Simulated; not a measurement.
## HfS: computed properties

The calculation used DFT PBEsol, scalar-relativistic, plane waves, PAW.

Settings: cutoff 420 eV, Γ-centred mesh 12×12×12 on the computed 2-atom cell, Gaussian smearing of 0.10 eV; no spin polarisation.

The structure is relaxed at this level of theory with its symmetry kept. Whether it is the stable form of this composition wasn't checked.

```
CELL_PARAMETERS angstrom
3.35843 0.00000 0.00000
-1.67921 2.90848 0.00000
0.00000 0.00000 3.40749
ATOMIC_POSITIONS crystal
Hf 0.00000 0.00000 0.00000
S 0.66667 0.33333 0.50000
```

Task: Formation energy from the elements' standard states (uncorrected)?

Result: -1.652 eV/atom.

Task: Density of states at the Fermi level?

Result: 0.09 states/eV per cell (so small that it hangs on the mesh: a semimetal, or crossings between mesh points).

Task: Löwdin character within 0.5 eV of the Fermi level?

Result: Hf 5d 91 %, unprojected 5 %.

Task: Bulk modulus?

Result: 163 GPa.

Task: Its pressure derivative?

Result: 4.2.

Task: Bader charges (e)?

Result: Hf (1 in the cell) 1.34, S (1 in the cell) -1.34.

Spin-orbit coupling is left out, which matters for the bands of heavy elements.

Cost: 8 of the runs behind this (inputs of 2 to 32 atoms) took 4.3 to 46 s of wall time each (median 33 s), on 1 to 8 threads of Arm Neoverse V1 or Arm Neoverse V2 (where recorded). Some hosts were shared, and the program was a development build.
